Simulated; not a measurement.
# Au (Im-3m): further runs

The runs below take Au through single point, equation of state, with PBEsol.

Program: an electronic-structure code. These are calculated values, not measurements. Logs are shortened: lines on timing, memory, paths and dates and some standing lists are left out, and cuts for length are marked.

## (1) Starting point

It takes space group Im-3m (No. 229, cubic). Conventional cell: a = 3.315 Å, b = 3.315 Å, c = 3.315 Å, α = 90.00°, β = 90.00°, γ = 90.00°. Au (site symmetry m-3m) is surrounded by 8 Au at 2.87 Å.

This isn't the form of Au at room conditions, which is fcc.

## (2) Single point, PBEsol, 17.11 Å³/atom (volume scaled by 0.94)

File input.yaml:

```yaml
crystal:
  lattice:
    - [-1.6234376908, 1.6234376908, 1.6234376908]
    - [1.6234376908, -1.6234376908, 1.6234376908]
    - [1.6234376908, 1.6234376908, -1.6234376908]
  atoms:
    - { symbol: Au, position: [0.0, 0.0, 0.0] }
kpoints:
  mp_grid: { grid: [11, 11, 11] }
scf:
  occupations: { method: fermi_dirac, width: 0.05 }
hamiltonian:
  xc: pbesol
  pseudopotentials: { kind: all_electron, lapw: { basis_error: 0.001 } }
output:
  forces: true
  stress: true
  eigenvalues: true
```

Potentials or basis: all-electron LAPW, scalar-relativistic.

On the command line:

```
dft run input.yaml --threads 1 --pin off --max-ram 3072MiB --backend cpu --events-out ev --progress --plain --runs-dir out
```

The log of the run:

```text
Warning: RAYON_NUM_THREADS=1 ignored (pool sized by the plan → 1); use --threads N
LAPW: plane waves up to 8.309 Å⁻¹, error target 1.0e-3 eV per atom; small_component_spin mean_spin; Au in spheres of 1.406 Å, 43 of its electrons in bands, Dirac shells [] (how accurate: hamiltonian.pseudopotentials.lapw.basis_error, Limitations)
Engine: dft, aarch64-unknown-linux-gnu
Pseudopotentials: kind: all_electron
Pseudopotential: Au, LAPW, valence charge 43, lapw/all_electron/scalar/gaussian/Au, Koelling and Harmon's equation, gaussian nucleus
Functional definition: PBEsol
  exchange = pbesol_x
  correlation = pbesol_c
Crystal: 1 atoms, lattice volume = 17.115 Å³
Basis set: ecut = 263.0692086114498 eV, 177 PW (Γ), exchange–correlation at level 2
Bands: 26, of which v1, the nominal top of the filled ones, is band 22 counted from 1 (21 counted from 0)
Symmetry: 48 space group operations
Space group: Im-3m (ITA 229), of the structure as read, at distance tolerance 2.6e-5 Å
k-points: 56 of 1331
Non-local potential: Au, projectors of the file, none
Initial density: superposition of atomic densities (chi_scale 0.1, normalization cell)
Initial wavefunctions: plane waves of lowest kinetic energy (no species holds an atomic orbital)
Functional: x = pbesol(κ = 0.804, μ = 0.12345679012345678), c = pbesol(β = 0.046)
iter 1 solved again at ethr=2.16e-4 eV; its pass at ethr=1.00e-1 eV (dr2=9.30e-2 eV) is discarded
SCF iter   1: F=—  HF=-517082.960789 eV  |F-HF|=—  |Δ(HF+E_count)|=         —  Δρ=2.90e-2  dr2=9.32e-2  ethr=2.16e-4  ⟨swp⟩=2.9  Hψ=9167  notcnv=0
preconditioner: auto → none  [insulator: Δε(μ)=0.197 eV  Ē_g=15.682 eV  σ=0.050 eV  W_gap=0.73  n_scr=12 (ndim 8)  ℏωp=29.8 eV  f_vac=0.001  D(μ)=0.43/eV (n_scr^D=0)  ε∞_Penn≈4.6]
iter 2 solved again at ethr=3.90e-7 eV; its pass at ethr=2.16e-4 eV (dr2=1.68e-4 eV) is discarded
SCF iter   2: F=—  HF=-517082.687285 eV  |F-HF|=—  |Δ(HF+E_count)|=   2.74e-1  Δρ=1.63e-3  dr2=1.68e-4  ethr=3.90e-7  ⟨swp⟩=2.7  Hψ=7623  notcnv=0
SCF iter   3: F=—  HF=-517082.652694 eV  |F-HF|=—  |Δ(HF+E_count)|=   3.46e-2  Δρ=3.91e-3  dr2=1.53e-3  ethr=3.90e-7  ⟨swp⟩=3.0  Hψ=4545  notcnv=0
SCF iter   4: F=—  HF=-517082.651222 eV  |F-HF|=—  |Δ(HF+E_count)|=   1.47e-3  Δρ=1.15e-3  dr2=1.24e-4  ethr=3.90e-7  ⟨swp⟩=2.6  Hψ=4285  notcnv=0
SCF iter   5: F=—  HF=-517082.651146 eV  |F-HF|=—  |Δ(HF+E_count)|=   7.53e-5  Δρ=1.38e-4  dr2=1.40e-6  ethr=2.88e-7  ⟨swp⟩=2.0  Hψ=4231  notcnv=0
SCF iter   6: F=-517082.651148 eV  HF=-517082.651148 eV  |F-HF|=6.34e-9  |Δ(HF+E_count)|=   1.61e-6  Δρ=7.68e-6  dr2=4.07e-9  ethr=3.26e-9  ⟨swp⟩=2.0  Hψ=4231  notcnv=0
SCF 1 converged in 6 iterations: F = -517082.651148 eV  dr2 = 4.07e-9
SCF converged after 6 iterations
Free energy (F): -517082.651148 eV
Harris-Foulkes:  -517082.651148 eV  (|F-HF|=6.34e-9)
Internal energy: -517082.645743 eV  (E = F + TS)
E sigma→0 (E₀):  -517082.648446 eV
Entropy (-TS):   -0.005405 eV (-5.405 meV/atom)
Fermi energy:    24.710099 eV
--- Per-component energies (eV) ---
  E_band       = -3854.601715
  E_kinetic    = 589301.726264
  E_xc         = -9771.460201
  E_electrostatic = -1096612.911806  (all electrons and nuclei)
  E_smearing   = -0.005405  (= −TS)
  E_closure    = -0.000000  (closes the sum)
  E_atoms      = -517078.755165  (free atoms, spherical and without spin; not in F)
  Σ components = -517082.651148   (vs F -517082.651148, Δ=0.00e0)
  Basis errors (estimates in eV, not in F): energy 2.8e-4 per atom: plane waves 2.4e-4 (1.2e-4 summed), levels above the bands 5.5e-143, relativity 5.9e-9, radial functions 4.2e-5, core shells 3.2e-8; eigenvalues (radial functions only) 7.5e-6; not estimated: angular momenta, meshes, grids; target (lapw.basis_error) 1.0e-3; muffin-tin radii Au 1.406 Å
--- Forces (eV/Å), atoms counted from 1 ---
  atom   1  Au    -0.00000000     0.00000000    -0.00000000
  max |Σ_I F_I| component: 1.07e-31 eV/Å
--- Stress (GPa, compression-positive) ---
       -0.287898      -0.000000       0.000000
       -0.000000      -0.287898       0.000000
        0.000000       0.000000      -0.287898
  P = ⅓ Tr σ = -0.2879 GPa (-2.879 kbar)
--- Band table (eV; the first three rows and the last of 56) ---
  k-point 0: bands = ["-297.7070", "-297.7070", "-297.7070", "-297.6850", "-297.6850", "-80.6304", "-53.6790", "-53.6650", "-53.6650", "-53.6650", "-53.6518", "-53.6518", "-53.6518", "-31.9198", "-31.9198", "-31.9198", "14.9863", "20.0321", "20.0321", "20.0321", "21.9753", "21.9753", "41.2607", "41.2607", "41.2607", "49.0830"]
  k-point 1: bands = ["-297.7070", "-297.7070", "-297.7070", "-297.6850", "-297.6850", "-80.6293", "-53.6791", "-53.6650", "-53.6649", "-53.6649", "-53.6519", "-53.6519", "-53.6518", "-31.9378", "-31.9263", "-31.9196", "15.2888", "19.9354", "20.0387", "20.2476", "21.8635", "21.9827", "41.1863", "41.3108", "41.6478", "46.5933"]
  k-point 2: bands = ["-297.7070", "-297.7070", "-297.7070", "-297.6850", "-297.6850", "-80.6265", "-53.6793", "-53.6649", "-53.6648", "-53.6648", "-53.6520", "-53.6519", "-53.6519", "-31.9858", "-31.9438", "-31.9190", "16.1227", "19.6852", "20.0527", "20.8626", "21.6820", "22.0096", "39.6006", "40.7942", "42.7239", "44.8132"]
  k-point 55: bands = ["-297.7070", "-297.7070", "-297.7070", "-297.6850", "-297.6850", "-80.6068", "-53.6812", "-53.6641", "-53.6641", "-53.6641", "-53.6524", "-53.6524", "-53.6524", "-32.0899", "-32.0876", "-32.0876", "18.1267", "18.1520", "22.9480", "22.9480", "23.0665", "29.9733", "31.4791", "31.4791", "35.4486", "40.7426"]
```

It took 6.6 s on 1 thread of Arm Neoverse V2, shared host; peak memory 0.26 GiB.

Results:

```
Free energy            : -517082.6511 eV
Pressure               : -0.3 GPa
Band gap on the k mesh : none (metal or under the smearing width)
```

## (3) Single point, PBEsol, 17.48 Å³/atom (volume scaled by 0.96)

input.yaml, as its differences from that of step 2:

```diff
@@ -2,5 +2,5 @@
   lattice:
-    - [-1.6234376908, 1.6234376908, 1.6234376908]
-    - [1.6234376908, -1.6234376908, 1.6234376908]
-    - [1.6234376908, 1.6234376908, -1.6234376908]
+    - [-1.6348707273, 1.6348707273, 1.6348707273]
+    - [1.6348707273, -1.6348707273, 1.6348707273]
+    - [1.6348707273, 1.6348707273, -1.6348707273]
   atoms:
```

Potentials or basis: all-electron LAPW, scalar-relativistic.

On the command line:

```
dft run input.yaml --threads 1 --pin off --max-ram 3072MiB --backend cpu --events-out ev --progress --plain --runs-dir out
```

Run time: 6.5 s. Hardware: 1 thread of Arm Neoverse V2, shared host; peak memory 0.26 GiB.

It converged, with:

```
Free energy            : -517082.6466 eV
Pressure               : -3.6 GPa
Band gap on the k mesh : none (metal or under the smearing width)
```

## (4) Single point, PBEsol, 17.84 Å³/atom (volume scaled by 0.98)

input.yaml, as its differences from that of step 3:

```diff
@@ -2,5 +2,5 @@
   lattice:
-    - [-1.6348707273, 1.6348707273, 1.6348707273]
-    - [1.6348707273, -1.6348707273, 1.6348707273]
-    - [1.6348707273, 1.6348707273, -1.6348707273]
+    - [-1.6461460541, 1.6461460541, 1.6461460541]
+    - [1.6461460541, -1.6461460541, 1.6461460541]
+    - [1.6461460541, 1.6461460541, -1.6461460541]
   atoms:
```

On the command line:

```
dft run input.yaml --threads 1 --pin off --max-ram 3072MiB --backend cpu --events-out ev --progress --plain --runs-dir out
```

It took 6.5 s on 1 thread of Arm Neoverse V2, shared host; peak memory 0.26 GiB.

It converged, with:

| Property | Result |
| --- | --- |
| Free energy | -517082.6352 eV |
| Pressure | -6.4 GPa |
| Band gap on the k mesh | none (metal or under the smearing width) |

## (5) Single point, PBEsol, 18.21 Å³/atom

input.yaml, as its differences from that of step 4:

```diff
@@ -2,5 +2,5 @@
   lattice:
-    - [-1.6461460541, 1.6461460541, 1.6461460541]
-    - [1.6461460541, -1.6461460541, 1.6461460541]
-    - [1.6461460541, 1.6461460541, -1.6461460541]
+    - [-1.657269, 1.657269, 1.657269]
+    - [1.657269, -1.657269, 1.657269]
+    - [1.657269, 1.657269, -1.657269]
   atoms:
```

On the command line:

```
dft run input.yaml --threads 1 --pin off --max-ram 3072MiB --backend cpu --events-out ev --progress --plain --runs-dir out
```

Wall time 6.5 s (1 thread of Arm Neoverse V2, shared host); peak memory 0.26 GiB.

Results (log left out):

| Property | Result |
| --- | --- |
| Free energy | -517082.6177 eV |
| Pressure | -8.9 GPa |
| Band gap on the k mesh | none (metal or under the smearing width) |

## (6) Single point, PBEsol, 18.57 Å³/atom (volume scaled by 1.02)

input.yaml, as its differences from that of step 5:

```diff
@@ -2,5 +2,5 @@
   lattice:
-    - [-1.657269, 1.657269, 1.657269]
-    - [1.657269, -1.657269, 1.657269]
-    - [1.657269, 1.657269, -1.657269]
+    - [-1.6682446112, 1.6682446112, 1.6682446112]
+    - [1.6682446112, -1.6682446112, 1.6682446112]
+    - [1.6682446112, 1.6682446112, -1.6682446112]
   atoms:
```

Potentials or basis: all-electron LAPW, scalar-relativistic.

On the command line:

```
dft run input.yaml --threads 1 --pin off --max-ram 3072MiB --backend cpu --events-out ev --progress --plain --runs-dir out
```

It took 6.5 s on 1 thread of Arm Neoverse V2, shared host; peak memory 0.27 GiB.

Results (log left out):

| Property | Result |
| --- | --- |
| Free energy | -517082.5950 eV |
| Pressure | -11.0 GPa |
| Band gap on the k mesh | none (metal or under the smearing width) |

## (7) Single point, PBEsol, 18.94 Å³/atom (volume scaled by 1.04)

input.yaml, as its differences from that of step 6:

```diff
@@ -2,5 +2,5 @@
   lattice:
-    - [-1.6682446112, 1.6682446112, 1.6682446112]
-    - [1.6682446112, -1.6682446112, 1.6682446112]
-    - [1.6682446112, 1.6682446112, -1.6682446112]
+    - [-1.679077672, 1.679077672, 1.679077672]
+    - [1.679077672, -1.679077672, 1.679077672]
+    - [1.679077672, 1.679077672, -1.679077672]
   atoms:
```

On the command line:

```
dft run input.yaml --threads 1 --pin off --max-ram 3072MiB --backend cpu --events-out ev --progress --plain --runs-dir out
```

Wall time 6.5 s (1 thread of Arm Neoverse V2, shared host); peak memory 0.26 GiB.

Results (log left out):

| Item | Value |
| --- | --- |
| Free energy | -517082.5678 eV |
| Pressure | -12.9 GPa |
| Band gap on the k mesh | none (metal or under the smearing width) |

## (8) Single point, PBEsol, 19.30 Å³/atom (volume scaled by 1.06)

input.yaml, as its differences from that of step 7:

```diff
@@ -2,5 +2,5 @@
   lattice:
-    - [-1.679077672, 1.679077672, 1.679077672]
-    - [1.679077672, -1.679077672, 1.679077672]
-    - [1.679077672, 1.679077672, -1.679077672]
+    - [-1.6897727226, 1.6897727226, 1.6897727226]
+    - [1.6897727226, -1.6897727226, 1.6897727226]
+    - [1.6897727226, 1.6897727226, -1.6897727226]
   atoms:
```

On the command line:

```
dft run input.yaml --threads 1 --pin off --max-ram 3072MiB --backend cpu --events-out ev --progress --plain --runs-dir out
```

It took 6.6 s on 1 thread of Arm Neoverse V2, shared host; peak memory 0.26 GiB.

It converged, with:

```yaml
Free_energy: -517082.5367 eV
Pressure: -14.4 GPa
Band_gap_on_the_k_mesh: none (metal or under the smearing width)
```

## (9) Equation of state, PBEsol

Potentials or basis: all-electron LAPW, scalar-relativistic.

This step only gathers the single runs of the series.

What came out:

```
Equilibrium volume : 17.08 Å³/atom (rough: see the caveat)
Bulk modulus       : 167 GPa (rough)
```

Energy against volume, from the lowest point:
```tsv
volume (Å³/atom)	energy (meV/atom)
17.115	0.00
17.479	4.51
17.843	16.00
18.207	33.49
18.571	56.19
18.935	83.38
19.299	114.44
```

Caveat: the minimum lies near or beyond the end of the volumes run.
